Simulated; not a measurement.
## LaP₅

Computed with an electronic-structure code (plane waves, PAW, 500 eV cutoff): r²SCAN, scalar-relativistic, no spin polarisation, 6×4×6 k-mesh, Gaussian smearing of 0.05 eV. The datasets are the program's generated set soft_2.

```
CELL_PARAMETERS angstrom
5.05870 0.00000 0.09722
0.00000 9.69708 0.00000
-1.41964 0.00000 5.38243
ATOMIC_POSITIONS crystal
La 0.47505 0.25000 0.13748
La 0.52495 0.75000 0.86252
P 0.20049 0.25000 0.58018
P 0.79951 0.75000 0.41982
P 0.79834 0.03593 0.89496
P 0.20166 0.53593 0.10504
P 0.20166 0.96407 0.10504
P 0.79834 0.46407 0.89496
P 0.88377 0.08908 0.54426
P 0.11623 0.58908 0.45574
P 0.11623 0.91092 0.45574
P 0.88377 0.41092 0.54426
```

The chain of runs began from a cell as deposited in COD, expanded in volume.

Cell and atoms are those of this level's equilibrium.

The cell has space group P2_1/m (read at 0.01 Å). In it the stress is 0.03, 0.02, 0.01, 0.00, 0.00, 0.00 GPa and the largest force component 0.003 eV/Å. Each change below starts from this cell, without further relaxation. Stress is in GPa, positive in compression, in the order xx, yy, zz, yz, xz, xy; energies are counted from the cell above.

Task: One atom was moved along a Cartesian axis, and these forces appeared. Which atom, and about how far?
| atom | Fx (eV/Å) | Fy | Fz |
| --- | --- | --- | --- |
| La1 | 0.146 | -0.029 | 0.286 |
| La2 | -0.037 | -0.070 | -0.061 |
| P3 | 0.104 | 0.170 | 0.248 |
| P4 | 0.034 | 0.058 | 0.001 |
| P5 | -0.913 | -0.624 | 2.279 |
| P6 | 0.030 | -0.029 | -0.016 |
| P7 | -0.206 | -0.013 | 0.325 |
| P8 | -0.024 | -0.017 | 0.012 |
| P9 | 0.982 | 0.487 | -3.476 |
| P10 | -0.002 | 0.021 | 0.046 |
| P11 | -0.091 | 0.074 | 0.393 |
| P12 | -0.024 | -0.028 | -0.036 |

Result: Atom 9 (P) is moved by 0.20 Å along z; the energy changes by 319.7 meV per cell.

Task: What stress follows from an engineering strain of 1 % in yz, atoms carried along?

Result: 0.03, 0.03, 0.02, -0.37, 0.00, 0.05 GPa; the energy changes by 3.1 meV per cell.
| atom | Fx (eV/Å) | Fy | Fz |
| --- | --- | --- | --- |
| La1 | -0.001 | 0.023 | -0.002 |
| La2 | 0.001 | -0.023 | 0.002 |
| P3 | 0.001 | -0.032 | 0.001 |
| P4 | -0.001 | 0.032 | -0.001 |
| P5 | -0.055 | -0.022 | 0.014 |
| P6 | -0.049 | 0.016 | 0.010 |
| P7 | 0.055 | 0.022 | -0.014 |
| P8 | 0.049 | -0.016 | -0.010 |
| P9 | 0.037 | 0.004 | -0.029 |
| P10 | 0.043 | -0.003 | -0.028 |
| P11 | -0.037 | -0.004 | 0.029 |
| P12 | -0.043 | 0.003 | 0.028 |
The change of the stress over the strain gives a clamped-atom stiffness of about 37 GPa for this component.
In a harmonic crystal the energy would rise by V(½Cε² − σ₀ε), with σ₀ the stress of the unstrained cell, = 3.1 meV, which matches.

Task: All atoms and the cell are disturbed at random:
```
CELL_PARAMETERS angstrom
5.05145 0.00869 0.10731
0.01906 9.70847 -0.12499
-1.40856 -0.07217 5.47007
ATOMIC_POSITIONS crystal
La 0.47618 0.25710 0.15485
La 0.56467 0.75538 0.89084
P 0.20042 0.22619 0.59630
P 0.83975 0.74176 0.46018
P 0.77288 0.03904 0.88763
P 0.21072 0.55078 0.10555
P 0.23485 0.96269 0.12007
P 0.76336 0.46050 0.88332
P 0.93607 0.09361 0.55801
P 0.08827 0.56581 0.45535
P 0.09778 0.92650 0.39166
P 0.81505 0.42063 0.49621
```
Give the energy change, the stress and the forces.

Result: 5053.1 meV per cell; stress 3.82, 7.84, 0.54, 1.79, -2.57, 5.98 GPa. The gap on the mesh goes from 0.10 eV (close to the smearing width) to zero (metallic).
```tsv
atom	Fx (eV/Å)	Fy	Fz
La1	-0.701	-1.195	-1.251
La2	-0.286	-0.508	-0.345
P3	5.340	6.798	0.755
P4	-0.835	1.534	-0.750
P5	1.871	0.339	-0.771
P6	-1.453	-1.160	-0.316
P7	1.776	1.551	-5.131
P8	1.520	0.553	-0.467
P9	-7.457	-5.062	-0.787
P10	2.972	1.877	-0.031
P11	-2.495	-3.478	6.340
P12	-0.251	-1.249	2.754
```

Spin–orbit coupling, which matters for such heavy elements, is left out.

Timing: 4 timed runs behind this (r2SCAN single point; inputs of 12 atoms) needed 41 s to 2.6 min of wall time each, on 4 threads of Arm Neoverse V2. Launch command: `dft run input.yaml --threads 4 --pin off --max-ram 8192MiB --backend cpu --events-out ev --progress --plain --runs-dir out`. The hosts were shared, so the times are rough. The program was a development build.
